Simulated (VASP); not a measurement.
A calculation with VASP 6.6.1 of YB2 (native input, structure from a POSCAR):

INCAR

```
ALGO = Fast
EDIFF = 1E-6
ENCUT = 550
GGA = CA
ISIF = 2
ISMEAR = 0
LASPH = T
LCHARG = F
LREAL = F
LWAVE = F
NELM = 100
PREC = Accurate
SIGMA = 0.1
```

File KPOINTS:

```
k-points
0
Gamma
  9 9 7
```

Contents of POSCAR:

```
YB2
1.0
    3.3042000000      0.0000000000      0.0000000000
   -1.6521000000      2.8615211392      0.0000000000
    0.0000000000      0.0000000000      3.8465000000
Y B
1 2
Cartesian
    0.0000000000      0.0000000000      0.0000000000
    1.6521000002      0.9538403796      1.9232500000
   -0.0000000002      1.9076807596      1.9232500000
```

Potentials or basis: VASP PAW LDA potentials, release 64 (Y_sv_GW, B_GW).

Launch:

```bash
$ cat potpaw_LDA.64/Y_sv_GW/POTCAR potpaw_LDA.64/B_GW/POTCAR > POTCAR
$ mpirun -np 1 vasp_std > vasp.out
```

**Question.** Write the same calculation in another form: ASE script, structure from a POSCAR.

**Answer.** As run:

File run.py:

```python
from ase.calculators.vasp import Vasp
from ase.dft.bandgap import bandgap
from ase.io import read

atoms = read('POSCAR')
calc = Vasp(
    directory='calc',
    xc='lda',
    pp='LDA',
    setups='gw',
    prec='Accurate',
    encut=550,
    ediff=1e-06,
    ismear=0,
    sigma=0.1,
    lreal=False,
    lasph=True,
    nelm=80,
    algo='Fast',
    isif=2,
    lwave=False,
    lcharg=False,
    kpts=[9, 9, 7],
    gamma=True,
)
atoms.calc = calc

print('energy (eV):', atoms.get_potential_energy())
print('free energy (eV):', atoms.get_potential_energy(force_consistent=True))
print('forces (eV/A):')
print(atoms.get_forces())
print('stress (eV/A^3, Voigt):', atoms.get_stress())
print('Fermi level (eV):', calc.get_fermi_level())
gap, top, bottom = bandgap(calc)
print('band gap (eV):', gap, 'from (spin, k, band)', top, 'to', bottom)
```

File POSCAR:

```
YB2
1.0
    3.3042000000      0.0000000000      0.0000000000
   -1.6521000000      2.8615211392      0.0000000000
    0.0000000000      0.0000000000      3.8465000000
Y B
1 2
Direct
    0.0000000000      0.0000000000      0.0000000000
    0.6666666667      0.3333333333      0.5000000000
    0.3333333333      0.6666666667      0.5000000000
```

Potentials or basis: VASP PAW LDA potentials, release 64 (Y_sv_GW, B_GW).

Launch:

```bash
$ python run.py
```

Both were run:

|  | native input, structure from a POSCAR | ASE script, structure from a POSCAR |
| --- | --- | --- |
| Pressure | -8.5 GPa | -8.5 GPa |
| Band gap on the k mesh | none (metal or under the smearing width) | none (metal or under the smearing width) |

Keys that steer only the numerical path or the files written may differ.

Timing: of two timed runs behind this (LDA single point; inputs of 3 atoms), the shorter took 58 s of wall time and the longer 60 s, on one MPI rank of Intel Xeon Platinum 8259CL (Skylake/Cascade Lake). The hosts were shared with other jobs.
